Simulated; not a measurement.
# P2W (Cmc2_1): further runs

Aim: see how the results for P2W move with the level of theory and the settings. Levels: BLYP, r2SCAN. Tasks: relaxation of cell and atoms.

All numbers are computed with an electronic-structure code; they aren't measurements. Logs are shortened: lines on timing, memory, paths and dates and some standing lists are left out, and cuts for length are marked.

### 1 Starting point

It takes space group Cmc2_1 (No. 36, orthorhombic). The conventional cell has a = 3.165 Å, b = 11.160 Å, c = 4.973 Å, α = 90.00°, β = 90.00°, γ = 90.00°. Around W (site symmetry m) lie 7 P at 2.48 to 2.49 Å. P (site symmetry m) has 1 P at 2.15 Å as nearest neighbours. P (site symmetry m) has 1 P at 2.15 Å as nearest neighbours.

### 2 Relaxation of cell and atoms, BLYP

input.yaml reads:

```yaml
crystal:
  lattice:
    - [1.58245, -5.57995, 0.0]
    - [1.58245, 5.57995, 0.0]
    - [0.0, 0.0, 4.9732]
  atoms:
    - { symbol: W, position: [0.09314, 0.90686, 0.5] }
    - { symbol: W, position: [0.90686, 0.09314, 0.0] }
    - { symbol: P, position: [0.298, 0.702, 0.3003] }
    - { symbol: P, position: [0.702, 0.298, 0.8003] }
    - { symbol: P, position: [0.4299, 0.5701, 0.6167] }
    - { symbol: P, position: [0.5701, 0.4299, 0.1167] }
hamiltonian:
  xc: blyp
  pseudopotentials: { kind: paw }
kpoints:
  mp_grid: { grid: [9, 9, 6] }
scf:
  occupations: { method: fermi_dirac, width: 0.05 }
output:
  forces: true
  stress: true
  eigenvalues: true
  write_density: true
  write_potential: true
  elf: true
  volumetric_format: npy
relax:
  f_tol: 0.01
  max_steps: 40
  cell: { stress_tol: 0.05 }
```

Potentials or basis: built-in PAW.

On the command line:

```sh
$ dft run input.yaml --threads 2 --pin off --max-ram 5632MiB --backend cpu --events-out ev --progress --plain --runs-dir out
```

What it wrote:

```text
Warning: RAYON_NUM_THREADS=2 ignored (pool sized by the plan → 2); use --threads N
Engine: dft, x86_64-unknown-linux-gnu
Pseudopotentials: kind: paw
Pseudopotential: W, paw, valence charge 14, recommended cutoff 420 eV (normal), W.paw
Pseudopotential: P, paw, valence charge 5, recommended cutoff 420 eV (normal), P.paw
Functional definition: BLYP
  parameter beta = 0.0042
  parameter a = 0.04918
  parameter b = 0.132
  parameter c = 0.2533
  parameter d = 0.349
  exchange = b88_x(beta = beta)
  correlation = lyp_c(a = a, b = b, c = c, d = d)
Crystal: 6 atoms, lattice volume = 87.827 Å³
Basis set: ecut = 420 eV, 1735 PW (Γ), exchange–correlation on 80×80×72 points (8 copies of the dense FFT grid, shifted against one another)
Bands: 30, of which v1, the nominal top of the filled ones, is band 24 counted from 1 (23 counted from 0)
Symmetry: 4 space group operations
Space group: Cmc21 (ITA 36), of the structure as read, at distance tolerance 4.4e-5 Å
k-points: 100 of 486 (time reversal used)
Non-local potential: W, projectors of the file, l = 0: 3, l = 1: 2, l = 2: 2, l = 3: 1
Non-local potential: P, projectors of the file, l = 0: 2, l = 1: 2, l = 2: 2
PAW form: soft (Blöchl's): semilocal exchange-correlation on the pseudo side does not see the compensation charge
PAW frozen core: W, regenerated for the run's functional, and the local potential with it (the file was generated under x = pbe(κ = 0.804, μ = 0.2195149727645171), c = pbe(β = 0.06672455060314922))
PAW frozen core: P, regenerated for the run's functional, and the local potential with it (the file was generated under x = pbe(κ = 0.804, μ = 0.2195149727645171), c = pbe(β = 0.06672455060314922))
PAW one-centre angular grid: W, 590 points (default); XC on 64 Gauss nodes
PAW one-centre angular grid: P, 110 points (default); XC on 64 Gauss nodes
Initial density: superposition of atomic densities (neutral atoms: chi_scale 0, normalization atom), corrected by the library's trained network
Initial wavefunctions: pseudopotential atomic-orbital guess
Functional: x = b88, c = lyp
SCF iter   1: F=—  HF=-23857.928519 eV  |F-HF|=—  |Δ(HF+E_count)|=         —  Δρ=1.21e-2  dr2=1.23e-1  ethr=1.77e-3  ⟨swp⟩=6.4  Hψ=14957  notcnv=0
preconditioner: auto → Kerker (q_TF=auto, 2.467 Å⁻¹)  [metal: Δε(μ)=0.032 eV  Ē_g=7.959 eV  σ=0.050 eV  W_gap=0.15  n_scr=22 (ndim 8)  ℏωp=22.4 eV  f_vac=0.000  D(μ)=0.99/eV (n_scr^D=4)]
SCF iter   2: F=—  HF=-23857.903622 eV  |F-HF|=—  |Δ(HF+E_count)|=   2.49e-2  Δρ=7.22e-3  dr2=4.61e-2  ethr=2.56e-4  ⟨swp⟩=2.0  Hψ=4310  notcnv=0  defer=63
SCF iter   3: F=—  HF=-23857.890766 eV  |F-HF|=—  |Δ(HF+E_count)|=   1.29e-2  Δρ=9.16e-4  dr2=7.20e-4  ethr=9.61e-5  ⟨swp⟩=2.0  Hψ=5074  notcnv=0  defer=63
SCF iter   4: F=—  HF=-23857.890805 eV  |F-HF|=—  |Δ(HF+E_count)|=   3.87e-5  Δρ=1.97e-4  dr2=3.70e-5  ethr=1.50e-6  ⟨swp⟩=2.5  Hψ=4500  notcnv=0  defer=63
SCF iter   5: F=—  HF=-23857.890828 eV  |F-HF|=—  |Δ(HF+E_count)|=   2.29e-5  Δρ=4.89e-5  dr2=3.50e-6  ethr=7.70e-8  ⟨swp⟩=2.2  Hψ=4290  notcnv=0  defer=63
SCF iter   6: F=—  HF=-23857.890828 eV  |F-HF|=—  |Δ(HF+E_count)|=   8.15e-7  Δρ=9.93e-6  dr2=1.21e-7  ethr=7.30e-9  ⟨swp⟩=2.0  Hψ=4233  notcnv=0  defer=63
SCF iter   7: F=-23857.890828 eV  HF=-23857.890828 eV  |F-HF|=1.12e-9  |Δ(HF+E_count)|=   2.52e-8  Δρ=2.23e-6  dr2=3.98e-9  ethr=2.08e-10  ⟨swp⟩=11.1  Hψ=20586  notcnv=0
SCF 1 converged in 7 iterations: F = -23857.890828 eV  dr2 = 3.98e-9
relax step   1: F+E_penalty+E_count = -23857.89082843 eV  Δ(F+E_penalty+E_count) = +0.000e0 eV  max|allowed force component| = 1.603e-1 eV/Å  Δτ_max = 0.0000 Å  P = +13.783 GPa  Ω = 87.827 Å³  (7 SCF iters, dr2 threshold 1.00e-7 eV, accepted)
Crystal: 6 atoms, lattice volume = 96.948 Å³
Basis set: ecut = 420 eV, 1879 PW (Γ), exchange–correlation on 80×80×72 points (8 copies of the dense FFT grid, shifted against one another)
Initial density: handed on by an earlier stage of this run
Initial wavefunctions: those handed on with the density
[... 79 lines left out ...]
Crystal: 6 atoms, lattice volume = 94.597 Å³
iter 1 solved again at ethr=1.15e-9 eV; its pass at ethr=3.10e-3 eV (dr2=5.53e-7 eV) is discarded
SCF iter   1: F=—  HF=-23858.168644 eV  |F-HF|=—  |Δ(HF+E_count)|=         —  Δρ=2.51e-5  dr2=6.11e-7  ethr=1.15e-9  ⟨swp⟩=3.1  Hψ=15883  notcnv=0
preconditioner: auto → Kerker (q_TF=auto, 2.437 Å⁻¹)  [metal: Δε(μ)=0.033 eV  Ē_g=7.503 eV  σ=0.050 eV  W_gap=0.16  n_scr=22 (ndim 8)  ℏωp=21.6 eV  f_vac=0.000  D(μ)=1.18/eV (n_scr^D=4)]
SCF iter   2: F=—  HF=-23858.168643 eV  |F-HF|=—  |Δ(HF+E_count)|=   1.51e-6  Δρ=1.54e-5  dr2=2.29e-7  ethr=1.15e-9  ⟨swp⟩=1.0  Hψ=3000  notcnv=0
iter 3 did not close the SCF: its close was put off for the readings that it lacked (scf_convergence_deferred on its scf_iter line)
SCF iter   3: F=-23858.168643 eV  HF=-23858.168643 eV  |F-HF|=3.13e-10  |Δ(HF+E_count)|=   3.32e-8  Δρ=2.20e-6  dr2=6.04e-9  ethr=4.77e-10  ⟨swp⟩=2.8  Hψ=4528  notcnv=0
iter 4 did not close the SCF: its close was put off for the readings that it lacked (scf_convergence_deferred on its scf_iter line)
SCF iter   4: F=-23858.168643 eV  HF=-23858.168643 eV  |F-HF|=6.18e-11  |Δ(HF+E_count)|=  6.48e-10  Δρ=5.96e-7  dr2=4.87e-10  ethr=1.26e-11  ⟨swp⟩=2.4  Hψ=4894  notcnv=0
iter 5 did not close the SCF: its close was put off for the readings that it lacked (scf_convergence_deferred on its scf_iter line)
SCF iter   5: F=-23858.168643 eV  HF=-23858.168643 eV  |F-HF|=7.28e-12  |Δ(HF+E_count)|=  8.00e-11  Δρ=1.12e-7  dr2=2.61e-11  ethr=1.01e-12  ⟨swp⟩=2.0  Hψ=4298  notcnv=0
SCF iter   6: F=-23858.168643 eV  HF=-23858.168643 eV  |F-HF|=0.00e0  |Δ(HF+E_count)|=  1.46e-11  Δρ=2.56e-8  dr2=5.67e-13  ethr=1.00e-12  ⟨swp⟩=5.0  Hψ=13869  notcnv=0
SCF 8 converged in 6 iterations: F = -23858.168643 eV  dr2 = 5.67e-13
relax step   8: F+E_penalty+E_count = -23858.16864263 eV  Δ(F+E_penalty+E_count) = +1.970e-6 eV  max|allowed force component| = 9.409e-4 eV/Å  Δτ_max = 0.0002 Å  P = -0.003 GPa  Ω = 94.597 Å³  energy of the carried Pulay correction = -5.651e-6 eV  (6 SCF iters, accepted)
iter 1 solved again at ethr=1.36e-7 eV; its pass at ethr=3.10e-3 eV (dr2=6.52e-5 eV) is discarded
SCF iter   1: F=—  HF=-23858.168650 eV  |F-HF|=—  |Δ(HF+E_count)|=         —  Δρ=6.70e-7  dr2=3.14e-10  ethr=1.36e-7  ⟨swp⟩=3.9  Hψ=22964  notcnv=0
eigensolver tolerance schedule: the retry pair's looser diagonalisation over-reported the residual by 207718.84 of it (diagonalisation noise at an unbounded share of the residual, at the tolerance the schedule requests for it); recorded, not acted on — ethr = c·dr2/N_el stays at c = 1.0e-1
SCF iter   2: F=—  HF=-23858.168648 eV  |F-HF|=—  |Δ(HF+E_count)|=   1.37e-6  Δρ=3.99e-7  dr2=5.18e-11  ethr=1.00e-12  ⟨swp⟩=4.1  Hψ=9427  notcnv=0
iter 3 did not close the SCF: its close was put off for the readings that it lacked (scf_convergence_deferred on its scf_iter line)
SCF iter   3: F=-23858.168648 eV  HF=-23858.168648 eV  |F-HF|=1.09e-11  |Δ(HF+E_count)|=  1.82e-11  Δρ=2.81e-7  dr2=2.57e-11  ethr=1.00e-12  ⟨swp⟩=1.0  Hψ=3000  notcnv=0
iter 4 did not close the SCF: its close was put off for the readings that it lacked (scf_convergence_deferred on its scf_iter line)
SCF iter   4: F=-23858.168648 eV  HF=-23858.168648 eV  |F-HF|=7.28e-12  |Δ(HF+E_count)|=  1.09e-11  Δρ=3.37e-8  dr2=7.37e-13  ethr=1.00e-12  ⟨swp⟩=1.0  Hψ=3000  notcnv=0
iter 5 did not close the SCF: its close was put off for the readings that it lacked (scf_convergence_deferred on its scf_iter line)
SCF iter   5: F=-23858.168648 eV  HF=-23858.168648 eV  |F-HF|=0.00e0  |Δ(HF+E_count)|=  7.28e-12  Δρ=1.67e-8  dr2=2.35e-13  ethr=1.00e-12  ⟨swp⟩=1.0  Hψ=3000  notcnv=0
iter 6 did not close the SCF: its close was put off for the readings that it lacked (scf_convergence_deferred on its scf_iter line)
SCF iter   6: F=-23858.168648 eV  HF=-23858.168648 eV  |F-HF|=1.46e-11  |Δ(HF+E_count)|=    0.00e0  Δρ=1.06e-8  dr2=8.31e-14  ethr=1.00e-12  ⟨swp⟩=1.0  Hψ=3000  notcnv=0
SCF iter   7: F=-23858.168648 eV  HF=-23858.168648 eV  |F-HF|=3.64e-12  |Δ(HF+E_count)|=  3.64e-12  Δρ=4.90e-9  dr2=1.85e-14  ethr=1.00e-12  ⟨swp⟩=3.9  Hψ=11706  notcnv=0
SCF 9 converged in 7 iterations: F = -23858.168648 eV  dr2 = 1.85e-14
relax step   9: F+E_penalty+E_count = -23858.16864839 eV  Δ(F+E_penalty+E_count) = -5.760e-6 eV  max|allowed force component| = 9.409e-4 eV/Å  Δτ_max = 0.0000 Å  P = -0.003 GPa  Ω = 94.597 Å³  stress off target by 6.32e-3 GPa  SCF on the basis re-selected at this cell (its energy is not comparable with the rows above)  (7 SCF iters)
basis re-selected at this cell: Δ(F+E_penalty+E_count) = -5.760e-6 eV, ΔP = +0.000 GPa vs the last step (what re-selecting the basis moved, of the pressure what is left beyond the Pulay correction that the steps carried, after the strain that the cell walked since its last selection, with what the two solves' SCF thresholds leave and, on support functions, any second-order correction that the steps lacked; it is no measure of the basis error at this ecutwfc). This SCF's stress stands 6.32e-3 GPa from its target on what of the cell is left free (relax.cell.stress_tol is 5.00e-2 GPa) and its largest allowed force component is 9.41e-4 eV/Å (relax.f_tol is 1.00e-2 eV/Å): within both
SCF converged after 7 iterations
Free energy (F): -23858.168648 eV
Harris-Foulkes:  -23858.168648 eV  (|F-HF|=3.64e-12)
Internal energy: -23858.158947 eV  (E = F + TS)
E sigma→0 (E₀):  -23858.163798 eV
Entropy (-TS):   -0.009701 eV (-1.617 meV/atom)
Fermi energy:    14.619562 eV
--- Per-component energies (eV) ---
  E_band       = -233.868128
  E_kinetic    = 1190.664407
  E_local      = -2231.847554  (includes V_loc(G=0)·N_el)
  E_nonlocal   = 139.800574
  E_hartree    = 828.004538
  E_xc         = -769.450924
  E_vxc        = -706.218787  (∫ρ·V_xc dr)
  E_paw        = -19480.691741  (= ΣΔE_a)
  E_vpaw       = -282.275754  (= ΣTr[D̂ρ^β])
  E_aug_tail   = -0.000088  (compensation charges beyond the density's cutoff)
  E_ewald      = -3535.083816
  E_core_change = 0.445656  (= ΣΔE_core)
  E_smearing   = -0.009701  (= −TS)
  E_closure    = 0.000000  (closes the sum)
  Σ components = -23858.168648   (vs F -23858.168648, Δ=0.00e0)
--- Forces (eV/Å), atoms counted from 1 ---
  atom   1  W      0.00000000    -0.00094090     0.00047050
  atom   2  W      0.00000000     0.00094090     0.00047050
  atom   3  P      0.00000000    -0.00093488    -0.00077645
  atom   4  P      0.00000000     0.00093488    -0.00077645
  atom   5  P      0.00000000     0.00043679     0.00030587
  atom   6  P      0.00000000    -0.00043679     0.00030587
  max |Σ_I F_I| component: 1.62e-7 eV/Å
--- Stress (GPa, compression-positive) ---
       -0.000083       0.000000      -0.000000
        0.000000      -0.006321       0.000000
       -0.000000       0.000000      -0.002113
  P = ⅓ Tr σ = -0.0028 GPa (-0.028 kbar)
--- Band table (eV; the first three rows and the last of 100) ---
  k-point 0: bands = ["-59.6245", "-59.6203", "-23.9902", "-23.9776", "-23.8754", "-23.8379", "-23.7958", "-23.7829", "-0.0990", "2.3853", "4.5339", "5.0430", "7.5737", "8.5377", "9.4091", "10.1275", "10.8734", "12.0443", "12.0520", "12.2161", "12.4354", "13.0773", "13.5309", "13.6693", "14.7702", "15.6973", "15.7168", "16.3844", "17.0830", "18.4934"]
  k-point 1: bands = ["-59.6242", "-59.6206", "-23.9893", "-23.9784", "-23.8743", "-23.8426", "-23.7929", "-23.7826", "0.0536", "2.2939", "4.5455", "4.6377", "7.9365", "8.5766", "8.6153", "10.8441", "11.1852", "11.6726", "11.8164", "12.3145", "12.9688", "13.1147", "13.6128", "13.8409", "14.8836", "15.7072", "15.7880", "16.6392", "16.9494", "18.2306"]
  k-point 2: bands = ["-59.6235", "-59.6214", "-23.9870", "-23.9807", "-23.8703", "-23.8528", "-23.7876", "-23.7824", "0.4939", "1.8665", "4.3037", "4.5273", "7.6187", "7.7420", "9.8196", "11.2861", "11.3698", "11.4748", "11.6574", "12.3723", "13.2515", "13.5769", "13.7011", "14.2750", "15.1413", "15.5845", "16.0098", "16.6270", "17.2534", "18.1480"]
  k-point 99: bands = ["-59.6224", "-59.6224", "-23.9838", "-23.9838", "-23.8657", "-23.8657", "-23.7812", "-23.7812", "1.6124", "1.6124", "3.2187", "3.2187", "9.1499", "9.1499", "10.4175", "10.4175", "11.5698", "11.5698", "11.7773", "11.7773", "12.9940", "12.9940", "13.4491", "13.4491", "15.4812", "15.4812", "17.0181", "17.0181", "17.3340", "17.3340"]
--- Relaxed structure (7 steps of the walk, 7 accepted, 2 SCFs on fresh bases) ---
  F+E_penalty+E_count = -23858.16864839 eV   max|allowed force component| = 9.409e-4 eV/Å   (the final SCF, on the basis selected at the relaxed cell)
  cell:  # Å, volume = 94.5968 Å³
    - [1.630252635642966, -5.6830588809893685, 1.4953336176262674e-17]
    - [1.630252635642966, 5.6830588809893685, 1.4953336176262668e-17]
    - [4.699417452165283e-17, -3.0200453980878094e-33, 5.105160214082139]
  atoms:
    - { symbol: W, position: [0.09408332205207441, 0.9059166779479255, 0.498446778432262] }
    - { symbol: W, position: [0.9059166779479255, 0.09408332205207443, -0.0015532215677381712] }
    - { symbol: P, position: [0.30113162058852644, 0.6988683794114736, 0.30061110955792725] }
    - { symbol: P, position: [0.6988683794114736, 0.30113162058852644, 0.8006111095579274] }
    - { symbol: P, position: [0.43174371922752214, 0.5682562807724781, 0.617942112009811] }
    - { symbol: P, position: [0.5682562807724781, 0.43174371922752214, 0.11794211200981095] }
```

It took 2.9 min on 2 threads of AMD EPYC 7R43 (Zen 3), shared host; peak memory 0.56 GiB.

What came out:

```yaml
Free_energy: -23858.1686 eV
Relaxed_volume: 15.77 Å³/atom
Relaxed_cell: a = 5.912 Å, b = 5.912 Å, c = 5.105 Å, α = 90.00°, β = 90.00°, γ = 147.99°
Space_group_after_relaxing_to_0.05_Å: Cmc2_1 (No. 36)
Energy_gained_by_relaxing: 46.3 meV/atom
Ionic_steps: 9
Pressure_after_relaxing: 0.0 GPa
Band_gap_on_the_k_mesh: none (metal or under the smearing width)
```

The path:
```
step  energy change (eV)  largest force (eV/Å)  volume (Å³)
   1              0.0000                0.1633        87.83
   2             -0.1963                0.6223        96.95
   3             -0.2724                0.1718        94.77
   4             -0.2748                0.0733        94.46
   5             -0.2754                0.0174        94.57
   6             -0.2754                0.0023        94.57
   7             -0.2778                0.0025        94.57
   8             -0.2778                0.0012        94.60
   9             -0.2778                0.0012        94.60
```

Final structure:
```
CELL_PARAMETERS angstrom
1.63025 -5.68306 0.00000
1.63025 5.68306 0.00000
0.00000 0.00000 5.10516
ATOMIC_POSITIONS crystal
W 0.09408 0.90592 0.49845
W 0.90592 0.09408 0.99845
P 0.30113 0.69887 0.30061
P 0.69887 0.30113 0.80061
P 0.43174 0.56826 0.61794
P 0.56826 0.43174 0.11794
```

Levels at points of the mesh, in eV from the Fermi level:
```csv
k point,band 22,band 23,band 24,band 25,band 26,band 27
"(0.00, 0.00, 0.00)",-1.54,-1.09,-0.95,0.15,1.08,1.10
"(0.00, 0.00, -0.50)",-1.12,-0.37,-0.37,0.77,0.77,1.66
```

Caveat: the plane-wave basis is chosen anew once the cell has moved, so the energies of steps on either side of that aren't comparable; the PAW data sets come from PBE, with cores solved anew for the run's functional, which leaves a small shift of forces and pressure.

### 3 Relaxation of cell and atoms, r2SCAN

Changes to input.yaml since step 2:

```diff
@@ -13,3 +13,3 @@
 hamiltonian:
-  xc: blyp
+  xc: r2scan
   pseudopotentials: { kind: paw }
@@ -23,6 +23,2 @@
   eigenvalues: true
-  write_density: true
-  write_potential: true
-  elf: true
-  volumetric_format: npy
 relax:
```

Potentials or basis: built-in PAW.

On the command line:

```sh
$ dft run input.yaml --threads 2 --pin off --max-ram 5632MiB --backend cpu --events-out ev --progress --plain --runs-dir out
```

Run time: 3 min. Hardware: 2 threads of AMD EPYC 7R43 (Zen 3), shared host; peak memory 0.86 GiB.

It converged, with:

```
Free energy                            : -23833.6988 eV
Relaxed volume                         : 14.78 Å³/atom
Relaxed cell                           : a = 5.810 Å, b = 5.810 Å, c = 4.986 Å, α = 90.00°, β = 90.00°, γ = 148.19°
Space group after relaxing (to 0.05 Å) : Cmc2_1 (No. 36)
Energy gained by relaxing              : 1.4 meV/atom
Ionic steps                            : 5
Pressure after relaxing                : 0.0 GPa
Band gap on the k mesh                 : none (metal or under the smearing width)
```

Forces in eV/Å, atoms in the order of the input:
```
W    0.000 -0.001 -0.002
W    0.000  0.001 -0.002
P    0.000  0.000  0.000
P    0.000  0.000  0.000
P    0.000  0.000  0.002
P    0.000  0.000  0.002
```

Step by step:
```csv
step,energy change (eV),largest force (eV/Å),volume (Å³)
1,0.0000,0.1474,87.83
2,-0.0082,0.0274,88.65
3,-0.0083,0.0184,88.68
4,-0.0083,0.0021,88.70
5,-0.0086,0.0021,88.70
```

Final structure:
```
CELL_PARAMETERS angstrom
1.59201 -5.58737 0.00000
1.59201 5.58737 0.00000
0.00000 0.00000 4.98584
ATOMIC_POSITIONS crystal
W 0.09344 0.90656 0.49914
W 0.90656 0.09344 0.99914
P 0.29931 0.70069 0.30037
P 0.70069 0.29931 0.80037
P 0.43079 0.56921 0.61749
P 0.56921 0.43079 0.11749
```

Levels at points of the mesh, in eV from the Fermi level:
```
            k point  band 20  band 21  band 22  band 23  band 24  band 25  band 26  band 27  band 28  band 29
 (0.00, 0.00, 0.00)    -2.69    -2.36    -1.62    -1.18    -1.09     0.33     1.27     1.41     2.14     2.87
(0.00, 0.00, -0.50)    -2.97    -1.22    -1.22    -0.30    -0.30     1.01     1.01     1.94     1.94     4.01
```

Caveat: the plane-wave basis is chosen anew once the cell has moved, so the energies of steps on either side of that aren't comparable; the PAW data sets come from PBE, with cores solved anew for the run's functional, which leaves a small shift of forces and pressure. Zero-point motion and thermal expansion aren't in these numbers.
